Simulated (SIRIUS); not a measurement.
Wanted: the native input for a SIRIUS 7.10.0 run.

```yaml
Task: single point
Functional: PBE
Potentials_or_basis: JTH 2.0 PBE (PAW)
Cutoff: 557 eV
Density_cutoff: 5442 eV
k_mesh: 9 × 9 × 9
Occupations: fermi-dirac, width 0.05 eV
Spin: no spin polarisation
Libxc_names: "[\"XC_GGA_X_PBE\", \"XC_GGA_C_PBE\"]"
Energy_tol: 1e-08 Ha
Density_tol: 1e-06
Mixer: anderson
Mixing_beta: 0.7
Max_scf: 100
```

AlAs:

```xyz
2
Lattice="0.0000 2.6485 2.6485 2.6485 0.0000 2.6485 2.6485 2.6485 0.0000" Properties=species:S:1:pos:R:3 pbc="T T T"
As    0.0000    0.0000    0.0000
Al    2.6485    2.6485    2.6485
```

Measurements of this composition are mostly on another form, of space group No. 216.

The input as run:

sirius.json

```json
{
  "control": {
    "processing_unit": "cpu",
    "verbosity": 2,
    "num_bands_to_print": 16,
    "print_forces": true,
    "print_stress": true
  },
  "parameters": {
    "electronic_structure_method": "pseudopotential",
    "xc_functionals": ["XC_GGA_X_PBE", "XC_GGA_C_PBE"],
    "gk_cutoff": 6.4,
    "pw_cutoff": 20.0,
    "ngridk": [9, 9, 9],
    "shiftk": [0, 0, 0],
    "smearing": "fermi_dirac",
    "smearing_width": 0.0018374661,
    "num_bands": 16,
    "num_mag_dims": 0,
    "num_dft_iter": 100,
    "energy_tol": 1e-08,
    "density_tol": 1e-06
  },
  "iterative_solver": {
    "type": "davidson",
    "min_tolerance": 1e-09,
    "tolerance_scale": [0.1, 0.25]
  },
  "mixer": {
    "type": "anderson",
    "beta": 0.7,
    "max_history": 8
  },
  "settings": {
    "tol_ne": 1e-10
  },
  "unit_cell": {
    "lattice_vectors": [
      [0.0, 5.004856493122, 5.004856493122],
      [5.004856493122, 0.0, 5.004856493122],
      [5.004856493122, 5.004856493122, 0.0]
    ],
    "atom_coordinate_units": "lattice",
    "atom_types": ["As", "Al"],
    "atom_files": {
      "As": "As.json",
      "Al": "Al.json"
    },
    "atoms": {
      "As": [
        [0.0, 0.0, 0.0]
      ],
      "Al": [
        [0.5, 0.5, 0.5]
      ]
    }
  }
}
```

Potentials or basis: JTH 2.0 PBE (PAW).

Launch:

```console
$ upf_to_json As.GGA_PBE-JTH.UPF
$ upf_to_json Al.GGA_PBE-JTH.UPF
$ OMP_NUM_THREADS=1 sirius.scf --input=sirius.json --output=out.json --task=0
```

Results of the run:

The pressure is 0.1 GPa. The band gap on the k mesh is none (metal or under the smearing width).

Wall time 26 s on 1 thread of Arm Neoverse V2, with other jobs on the host, peak memory 0.32 GiB.
